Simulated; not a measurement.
# CsAu: the cell at several levels of theory

One table from this session's results is given with a row withheld; the runs are named, their logs left out.

The runs shown are made with an electronic-structure code. PAW datasets, plane waves, zero pressure. The values are computed, spin-unpolarised, and not measurements.

## Starting point

The symmetry is Pm-3m (No. 221, cubic); a = 4.283 Å in the conventional setting, 39.28 Å³ an atom. Around Cs lie 8 Au at 3.71 Å; around Au lie 8 Cs at 3.71 Å.

The structure in full:

```cif
data_structure
_symmetry_space_group_name_H-M 'Pm-3m'
_symmetry_Int_Tables_number 221
_cell_length_a 4.2829
_cell_length_b 4.2829
_cell_length_c 4.2829
_cell_angle_alpha 90.000
_cell_angle_beta 90.000
_cell_angle_gamma 90.000
_cell_volume 78.56
loop_
_atom_site_label
_atom_site_type_symbol
_atom_site_symmetry_multiplicity
_atom_site_Wyckoff_symbol
_atom_site_fract_x
_atom_site_fract_y
_atom_site_fract_z
_atom_site_occupancy
Cs1 Cs 1 a 0.00000 0.00000 0.00000 1
Au1 Au 1 b 0.50000 0.50000 0.50000 1
```

The first run:

The input, input.yaml:

```yaml
crystal:
  lattice:
    - [4.28285436, 0.0, 0.0]
    - [0.0, 4.28285436, 0.0]
    - [0.0, 0.0, 4.28285436]
  atoms:
    - { symbol: Cs, position: [0.0, 0.0, 0.0] }
    - { symbol: Au, position: [0.5, 0.5, 0.5] }
kpoints:
  mp_grid: { grid: [6, 6, 6] }
hamiltonian:
  xc: pbe
scf:
  occupations: { method: fermi_dirac, width: 0.02 }
relax:
  f_tol: 0.005
  cell: {}
```

On the command line:

```
dft run input.yaml --threads 2 --pin off --max-ram 2211MiB --backend cpu --events-out ev --progress --plain --runs-dir out
```

Steps of the session up to this table: Relaxing with PBE; Relaxation with r2SCAN; PBEsol: cell and atoms; Relaxation with LDA; Relaxing with HSE06.

One table of the session follows, with a row left open; its other results are not shown here.

```
 level  a (Å)  volume (Å³/atom)
   PBE  4.367            41.634
r2SCAN  4.277            39.110
PBEsol      ?                 ?
   LDA  4.047            33.130
 HSE06  4.388            42.239
```

**Question.** Estimate the row for PBEsol.

**Answer.** a (Å): 4.164; volume (Å³/atom): 36.111. In the column «a (Å)» it lies between LDA (4.047) and r2SCAN (4.277).

What this shows: The first relaxation changed the volume by +6.0 % from the start. LDA gives the smallest cell and HSE06 the largest; they differ by 27.5 % in volume, a mean of 8.4 % in length. LDA's volume lies 20.4 % below PBE's. The meshes differ: PBE 6×6×6, r2SCAN 6×6×6, PBEsol 6×6×6, LDA 6×6×6, HSE06 4×4×4.

Wall time of the runs with 2 atoms in the input: LDA relaxation, 2.7 s; PBEsol relaxation, 4.1 s; PBE relaxation, 5.5 s; r2SCAN relaxation, 8 s; HSE06 relaxation, 65 s. They ran on 2 threads of Arm Neoverse N1 or Arm Neoverse V2. This isn't a like-for-like benchmark. The hosts were shared, and the program was a development build.
